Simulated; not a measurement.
TaAl3, DFT, LDA, PAW with the program's default frozen-core files, scalar-relativistic, run on 1 thread of Arm Neoverse V2 on a shared host.

The cell comes from COD entry 4312726, which wasn't checked; take it as a given geometry.

Command: `dft run input.yaml --threads 1 --pin off --max-ram 4096MiB --backend cpu --events-out ev --progress --plain --runs-dir out`

```yaml
crystal:
  lattice:
    - [-1.9206, 1.9206, 4.2701]
    - [1.9206, -1.9206, 4.2701]
    - [1.9206, 1.9206, -4.2701]
  atoms:
    - { symbol: Ta, position: [0.5, 0.5, 0.0] }
    - { symbol: Al, position: [0.0, 0.0, 0.0] }
    - { symbol: Al, position: [0.75, 0.25, 0.5] }
    - { symbol: Al, position: [0.25, 0.75, 0.5] }
kpoints:
  mp_grid: { grid: [15, 15, 15] }
  band_path:
    path:
      - [0.0, 0.0, 0.0]
      - [0.0, 0.0, 0.5]
      - [0.25, 0.25, 0.25]
      - [0.0, 0.5, 0.0]
      - [0.0, 0.0, 0.0]
      - [0.5, 0.5, -0.5]
      - [0.3005752183, 0.6994247817, -0.3005752183]
      - [-0.3005752183, 0.3005752183, 0.3005752183]
      - [0.0, 0.0, 0.0]
    npoints: 14
scf:
  occupations: { method: fermi_dirac, width: 0.05 }
hamiltonian:
  xc: lda
  pseudopotentials: { kind: paw }
output:
  forces: true
  stress: true
  eigenvalues: true
  efg: { contact_densities: true }
  populations: true
  bader: true
  dos: { projected: true, de: 0.2, e_range: [-14, 8] }
  write_density: true
  write_potential: true
  elf: true
  volumetric_format: npy
```

How large is the problem that the program sets up?

288 irreducible k-points, 1219 plane waves at Γ, 15 bands.

Estimate the wall time and the peak memory.

75 s of wall time for 6 SCF iterations, with a peak of 0.54 GiB. Times on shared machines scatter by tens of per cent.

And the same cell and mesh by full-potential LAPW, asked for forces, stress, eigenvalues, populations, dos and the same band path, on the same hardware?

3.1 min, peak memory 1.4 GiB.

And the same cell and mesh by crystal-made all-electron datasets, asked for forces, stress, eigenvalues, efg and the same band path, on the same hardware?

3.3 min, peak memory 2.8 GiB.
